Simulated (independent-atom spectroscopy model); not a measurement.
## KMgBi: X-ray fluorescence

Material: KMgBi, density 4.469 g/cm³ (from a DFT-relaxed cell). Simulated primary fluorescence of a thick homogeneous sample (Sherman equation, xraylib cascade cross sections); no secondary enhancement or detector response. Only a fixed set of main lines is modelled (Kα, Kβ; from Sc Lℓ, Lη, Lα, Lβ1-4,6,15, Lγ1-3; from Gd Mα and Mβ, which are rough), and Siegbahn partners within 80 eV are merged at their weighted mean. Lines under 1 keV or 0.3 % are left out.

Input settings:

```yaml
task: "xrf"
elements: ["K", "Mg", "Bi"]
counts: [1, 1, 1]
density: 4.469   # g/cm^3
photon_energy: 22.163   # keV
incidence_angle: 90   # deg
take_off_angle: 30   # deg
```

Conditions: 22.163 keV photons, incidence 90°, take-off 30° from the surface.

```tsv
energy (keV)	assignment	relative intensity	depth (μm)
2.422	Bi Mα1,2	2.4	1.3
2.525	Bi Mβ	1.5	1.4
9.419	Bi Lℓ	4.5	6.8
10.731	Bi Lα2	11.1	8.9
10.839	Bi Lα1	100.0	9.1
11.712	Bi Lη	2.0	11
12.480	Bi Lβ6	1.9	12
12.691	Bi Lβ4	8.5	12
12.976	Bi Lβ2,15	30.3	13
13.024	Bi Lβ1	90.7	13
13.211	Bi Lβ3	9.7	13
15.248	Bi Lγ1	14.0	9.6
15.582	Bi Lγ2	1.8	10
15.709	Bi Lγ3	2.1	10
```

The depth is the 1/e sampling depth of each line in this geometry.

No peak is listed for K, Mg: its lines are not excited, lie outside the range or fall under the cut.
